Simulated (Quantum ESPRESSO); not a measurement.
# MgSe (P6_3mc) in Quantum ESPRESSO: single point with PBE

Aim: the single point of MgSe with PBE.

Program: Quantum ESPRESSO 7.5. These are calculated values, not measurements. Logs are shortened: lines on timing, memory, paths and dates and some standing lists are left out, and cuts for length are marked.

### 1 The crystal as given

It takes space group P6_3mc (No. 186, hexagonal). The conventional cell has a = 4.221 Å, b = 4.221 Å, c = 6.817 Å, α = 90.00°, β = 90.00°, γ = 120.00°. Around Se (site symmetry 3m) lie 4 Mg at 2.57 to 2.58 Å. Around Mg (site symmetry 3m) lie 4 Se at 2.57 to 2.58 Å.

The cell comes from a database or a generator and needn't be the stable form of this composition.

### 2 Single point, PBE

run.py

```python
import numpy as np
from ase.calculators.espresso import Espresso, EspressoProfile
from ase.io import read

atoms = read('POSCAR')

input_data = {
    'control': {'calculation': 'scf', 'prefix': 'pwscf', 'outdir': './tmp', 'tprnfor': True, 'tstress': True, 'disk_io': 'nowf'},
    'system': {'ecutwfc': 55.0, 'ecutrho': 440.0, 'nbnd': 14, 'occupations': 'smearing', 'smearing': 'fd', 'degauss': 0.00367493},
    'electrons': {'conv_thr': 8e-10, 'electron_maxstep': 120, 'mixing_beta': 0.5},
}
pseudopotentials = {'Se': 'Se_pbe_v1.uspp.F.UPF', 'Mg': 'Mg.pbe-n-kjpaw_psl.0.3.0.UPF'}
profile = EspressoProfile(command='pw.x', pseudo_dir='pseudo')
dft = Espresso(profile=profile, input_data=input_data, pseudopotentials=pseudopotentials, kpts=(7, 7, 4), koffset=(0, 0, 0))
atoms.calc = dft

print(f'energy {atoms.get_potential_energy():.8f} eV')
print('forces (eV/A)')
print(np.round(atoms.get_forces(), 6))
print('stress (eV/A^3, Voigt)')
print(np.round(atoms.get_stress(), 8))
print(f'Fermi level {dft.get_fermi_level():.4f} eV')
```

POSCAR

```
MgSe
1.0
    4.2214672133      0.0000000000      0.0000000000
   -2.1107336067      3.6558978480      0.0000000000
    0.0000000000      0.0000000000      6.8167178300
Se Mg
2 2
Direct
    0.3333333333      0.6666666667      0.3766877600
    0.6666666667      0.3333333333      0.8766877600
    0.3333333333      0.6666666667      0.9983122400
    0.6666666667      0.3333333333      0.4983122400
```

Potentials or basis: SSSP 1.3 efficiency PBE.

On the command line:

```
> OMP_NUM_THREADS=1 python run.py
```

Output:

```text
energy -2106.28953845 eV
forces (eV/A)
[[-0.        0.        0.010788]
 [-0.       -0.        0.010788]
 [-0.       -0.       -0.010788]
 [-0.       -0.       -0.010788]]
stress (eV/A^3, Voigt)
[-0.00650056 -0.00650056 -0.00635916 -0.         -0.         -0.        ]
Fermi level 3.4845 eV
```

espresso.pwi:

```text
&CONTROL
   calculation      = 'scf'
   tstress          = .true.
   tprnfor          = .true.
   outdir           = './tmp'
   prefix           = 'pwscf'
   disk_io          = 'nowf'
   pseudo_dir       = 'pseudo'
/
&SYSTEM
   nbnd             = 14
   ecutwfc          = 55.0
   ecutrho          = 440.0
   occupations      = 'smearing'
   degauss          = 0.00367493
   smearing         = 'fd'
   ntyp             = 2
   nat              = 4
   ibrav            = 0
/
&ELECTRONS
   electron_maxstep = 120
   conv_thr         = 8e-10
   mixing_beta      = 0.5
/
&IONS
/
&CELL
/
&FCP
/
&RISM
/
ATOMIC_SPECIES
Se 78.971 Se_pbe_v1.uspp.F.UPF
Mg 24.305 Mg.pbe-n-kjpaw_psl.0.3.0.UPF

K_POINTS automatic
7 7 4  0 0 0

CELL_PARAMETERS angstrom
4.22146721330000 0.00000000000000 0.00000000000000
-2.11073360670000 3.65589784800000 0.00000000000000
0.00000000000000 0.00000000000000 6.81671783000000

ATOMIC_POSITIONS angstrom
Se -0.0000000002 2.4372652321 2.5677741699  
Se 2.1107336068 1.2186326159 5.9761330849  
Mg -0.0000000002 2.4372652321 6.8052128463  
Mg 2.1107336068 1.2186326159 3.3968539313
```

espresso.pwo:

```text
This program is part of the open-source Quantum ESPRESSO suite
     for quantum simulation of materials; please cite
         "P. Giannozzi et al., J. Phys.:Condens. Matter 21 395502 (2009);
         "P. Giannozzi et al., J. Phys.:Condens. Matter 29 465901 (2017);
         "P. Giannozzi et al., J. Chem. Phys. 152 154105 (2020);
     in publications or presentations arising from this work. More details at

Warning: card &CELL ignored
Warning: card &FCP ignored
Warning: card &RISM ignored

     file Mg.pbe-n-kjpaw_psl.0.3.0.UPF: wavefunction(s)  3S renormalized
     Message from routine setup:
     using ibrav=0 with symmetry is DISCOURAGED, use correct ibrav instead

     G-vector sticks info
     --------------------
     sticks:   dense  smooth     PW     G-vecs:    dense   smooth      PW
     Sum        1921     955    283               110679    39139    5979

     Using Slab Decomposition

     bravais-lattice index     =            0
     lattice parameter (alat)  =       7.9774  a.u.
     unit-cell volume          =     709.9527 (a.u.)^3
     number of atoms/cell      =            4
     number of atomic types    =            2
     number of electrons       =        16.00
     number of Kohn-Sham states=           14
     kinetic-energy cutoff     =      55.0000  Ry
     charge density cutoff     =     440.0000  Ry
     scf convergence threshold =      8.0E-10
     mixing beta               =       0.5000
     number of iterations used =            8  plain     mixing
     Exchange-correlation= SLA  PW   PBX  PBC
                           (   1   4   3   4   0   0   0)

     celldm(1)=   7.977417  celldm(2)=   0.000000  celldm(3)=   0.000000
     celldm(4)=   0.000000  celldm(5)=   0.000000  celldm(6)=   0.000000

     crystal axes: (cart. coord. in units of alat)
               a(1) = (   1.000000   0.000000   0.000000 )
               a(2) = (  -0.500000   0.866025   0.000000 )
               a(3) = (   0.000000   0.000000   1.614775 )

     reciprocal axes: (cart. coord. in units 2 pi/alat)
               b(1) = (  1.000000  0.577350 -0.000000 )
               b(2) = (  0.000000  1.154701  0.000000 )
               b(3) = (  0.000000 -0.000000  0.619281 )

     PseudoPot. # 1 for Se read from file:
     Se_pbe_v1.uspp.F.UPF
     Pseudo is Ultrasoft + core correction, Zval =  6.0
     Generated by new atomic code, or converted to UPF format
     Using radial grid of  877 points,  6 beta functions with:
                l(1) =   0
                l(2) =   0
                l(3) =   1
                l(4) =   1
                l(5) =   2
                l(6) =   2
     Q(r) pseudized with  8 coefficients,  rinner =    1.300   1.300   1.300
                                                       1.300   1.300

     PseudoPot. # 2 for Mg read from file:
     Mg.pbe-n-kjpaw_psl.0.3.0.UPF
     Pseudo is Projector augmented-wave + core cor, Zval =  2.0
     Generated using "atomic" code by A. Dal Corso  v.5.0.99 svn rev. 10869
     Shape of augmentation charge: PSQ
     Using radial grid of 1129 points,  4 beta functions with:
                l(1) =   0
                l(2) =   0
                l(3) =   1
                l(4) =   1
     Q(r) pseudized with 0 coefficients

     atomic species   valence    mass     pseudopotential
     Se                6.00    78.97100     Se( 1.00)
     Mg                2.00    24.30500     Mg( 1.00)

     12 Sym. Ops. (no inversion) found ( 6 have fractional translation)

   Cartesian axes

     site n.     atom                  positions (alat units)
         1        Se     tau(   1) = (  -0.0000000   0.5773503   0.6082658  )
         2        Se     tau(   2) = (   0.5000000   0.2886751   1.4156531  )
         3        Mg     tau(   3) = (  -0.0000000   0.5773503   1.6120492  )
         4        Mg     tau(   4) = (   0.5000000   0.2886751   0.8046619  )

     number of k points=    24  Fermi-Dirac smearing, width (Ry)=  0.0037
                       cart. coord. in units 2pi/alat
        k(    1) = (   0.0000000   0.0000000   0.0000000), wk =   0.0102041
        k(    2) = (   0.0000000   0.0000000   0.1548204), wk =   0.0204082
        k(    3) = (   0.0000000   0.0000000  -0.3096407), wk =   0.0102041
        k(    4) = (   0.0000000   0.1649572   0.0000000), wk =   0.0612245
        k(    5) = (   0.0000000   0.1649572   0.1548204), wk =   0.1224490
        k(    6) = (   0.0000000   0.1649572  -0.3096407), wk =   0.0612245
[... 16 lines left out ...]
        k(   23) = (   0.2857143   0.4948717   0.1548204), wk =   0.1224490
        k(   24) = (   0.2857143   0.4948717  -0.3096407), wk =   0.0612245

     Dense  grid:   110679 G-vectors     FFT dimensions: (  54,  54,  90)

     Smooth grid:    39139 G-vectors     FFT dimensions: (  40,  40,  64)

     Initial potential from superposition of free atoms

     starting charge      15.9980, renormalised to      16.0000
     Starting wfcs are   16 randomized atomic wfcs

     Self-consistent Calculation

     iteration #  1     ecut=    55.00 Ry     beta= 0.50
     Davidson diagonalization with overlap
     ethr =  1.00E-02,  avg # of iterations =  4.2

     total energy              =    -154.76936517 Ry
     estimated scf accuracy    <       0.18124690 Ry

     iteration #  2     ecut=    55.00 Ry     beta= 0.50
     Davidson diagonalization with overlap
     ethr =  1.13E-03,  avg # of iterations =  2.0

     total energy              =    -154.80798286 Ry
     estimated scf accuracy    <       0.00909234 Ry

     iteration #  3     ecut=    55.00 Ry     beta= 0.50
     Davidson diagonalization with overlap
     ethr =  5.68E-05,  avg # of iterations =  4.3

     total energy              =    -154.80896808 Ry
     estimated scf accuracy    <       0.00224118 Ry

     iteration #  4     ecut=    55.00 Ry     beta= 0.50
     Davidson diagonalization with overlap
     ethr =  1.40E-05,  avg # of iterations =  3.2

     total energy              =    -154.80919234 Ry
     estimated scf accuracy    <       0.00003437 Ry

     iteration #  5     ecut=    55.00 Ry     beta= 0.50
     Davidson diagonalization with overlap
     ethr =  2.15E-07,  avg # of iterations =  9.2
[... 8 lines left out ...]
     total energy              =    -154.80943910 Ry
     estimated scf accuracy    <       0.00000024 Ry

     iteration #  7     ecut=    55.00 Ry     beta= 0.50
     Davidson diagonalization with overlap
     ethr =  1.50E-09,  avg # of iterations =  3.8

     total energy              =    -154.80943921 Ry
     estimated scf accuracy    <          3.0E-09 Ry

     iteration #  8     ecut=    55.00 Ry     beta= 0.50
     Davidson diagonalization with overlap
     ethr =  1.90E-11,  avg # of iterations =  7.7

     total energy              =    -154.80943923 Ry
     estimated scf accuracy    <          1.1E-09 Ry

     iteration #  9     ecut=    55.00 Ry     beta= 0.50
     Davidson diagonalization with overlap
     ethr =  6.90E-12,  avg # of iterations =  2.6

     End of self-consistent calculation

          k = 0.0000 0.0000 0.0000 (  4915 PWs)   bands (ev):

    -9.4315  -8.8493  -1.0076   1.7440   1.7440   2.1838   2.1838   2.2444
     4.9059   6.1701   9.0493   9.0493   9.6014  10.0721

          k = 0.0000 0.0000 0.1548 (  4896 PWs)   bands (ev):

    -9.3555  -8.9454  -0.6714   1.4538   1.8042   1.8042   2.1148   2.1148
     5.6756   6.3061   9.0409   9.0412   9.2245  10.2870

          k = 0.0000 0.0000-0.3096 (  4914 PWs)   bands (ev):

    -9.1603  -9.1603   0.2373   0.2373   1.9551   1.9551   1.9551   1.9551
     6.4222   6.4222   9.2239   9.2239   9.2416   9.2416

          k = 0.0000 0.1650 0.0000 (  4915 PWs)   bands (ev):

    -9.3480  -8.8074  -0.8591   1.1030   1.4630   1.5755   2.1244   2.1597
     5.7370   6.8489   8.5974   9.3301   9.4141   9.9480

          k = 0.0000 0.1650 0.1548 (  4912 PWs)   bands (ev):

    -9.2766  -8.8955  -0.5777   0.9977   1.2664   1.6479   1.9484   2.0349
     6.2546   6.9851   8.5929   8.8251   9.2445   9.4210

          k = 0.0000 0.1650-0.3096 (  4904 PWs)   bands (ev):

    -9.0944  -9.0944   0.1532   0.1532   1.5654   1.5654   1.8330   1.8330
     7.0278   7.0278   8.3109   8.3109   9.6535   9.6536
[... 71 lines left out ...]
          k = 0.1429 0.5774-0.3096 (  4874 PWs)   bands (ev):

    -8.7638  -8.7638  -0.7989  -0.7989   0.8645   0.8645   1.6005   1.6005
     6.7214   6.7214   8.1803   8.1803   9.6889   9.6889

          k = 0.2857 0.4949 0.0000 (  4895 PWs)   bands (ev):

    -8.8086  -8.6921  -0.3220  -0.2464   0.2060   0.5760   1.0218   1.1619
     6.7563   8.6071   8.8615   9.0049   9.2953   9.9515

          k = 0.2857 0.4949 0.1548 (  4883 PWs)   bands (ev):

    -8.7901  -8.7076  -0.5120  -0.4546   0.1733   0.8068   1.1044   1.5159
     7.1446   7.6343   8.3763   8.6940   9.5261  10.0730

          k = 0.2857 0.4949-0.3096 (  4884 PWs)   bands (ev):

    -8.7473  -8.7473  -0.6377  -0.6377   0.4351   0.4351   1.6573   1.6573
     7.1817   7.1817   8.3961   8.3961   9.8033   9.8033

     the Fermi energy is     3.4845 ev

!    total energy              =    -154.80943923 Ry
     estimated scf accuracy    <          4.4E-11 Ry
     smearing contrib. (-TS)   =      -0.00000000 Ry
     internal energy E=F+TS    =    -154.80943923 Ry

     The total energy is F=E-TS. E is the sum of the following terms:
     one-electron contribution =      -0.22809308 Ry
     hartree contribution      =       6.84442996 Ry
     xc contribution           =     -62.83144771 Ry
     ewald contribution        =     -36.02026651 Ry
     one-center paw contrib.   =     -62.57406189 Ry

     convergence has been achieved in   9 iterations

     Forces acting on atoms (cartesian axes, Ry/au):

     atom    1 type  1   force =    -0.00000000    0.00000000    0.00041959
     atom    2 type  1   force =    -0.00000000   -0.00000000    0.00041959
     atom    3 type  2   force =    -0.00000000   -0.00000000   -0.00041959
     atom    4 type  2   force =    -0.00000000   -0.00000000   -0.00041959

     Total force =     0.000839     Total SCF correction =     0.000001

     Computing stress (Cartesian axis) and pressure

          total   stress  (Ry/bohr**3)                   (kbar)     P=       10.34
   0.00007080   0.00000000   0.00000000           10.42        0.00        0.00
   0.00000000   0.00007080   0.00000000            0.00       10.42        0.00
  -0.00000000  -0.00000000   0.00006926           -0.00       -0.00       10.19

=------------------------------------------------------------------------------=
   JOB DONE.
=------------------------------------------------------------------------------=
```

Run time: 45 s. Hardware: 1 thread of Arm Neoverse V1, shared host; peak memory 0.44 GiB.

Results:

```
Free energy            : -2106.2897 eV
Pressure               : 1.0 GPa
Largest force          : 0.011 eV/Å
Band gap on the k mesh : 2.66 eV, direct
```

Forces in eV/Å, atoms in the order of the input:
```
Se   0.000  0.000  0.011
Se   0.000  0.000  0.011
Mg   0.000  0.000 -0.011
Mg   0.000  0.000 -0.011
```

A hybrid or GW would open this gap; PBE tends to underestimate it.

### 3 For comparison

An earlier run on the cell as given: functional PBE; potentials or basis SSSP 1.3 efficiency PBE; cutoff 748 eV; density cutoff 5987 eV; k mesh 7 × 7 × 4; occupations fermi-dirac, width 0.05 eV; no spin polarisation.

- Pressure: 1.0 GPa
- Largest force: 0.011 eV/Å
- Band gap on the k mesh: 2.66 eV, direct
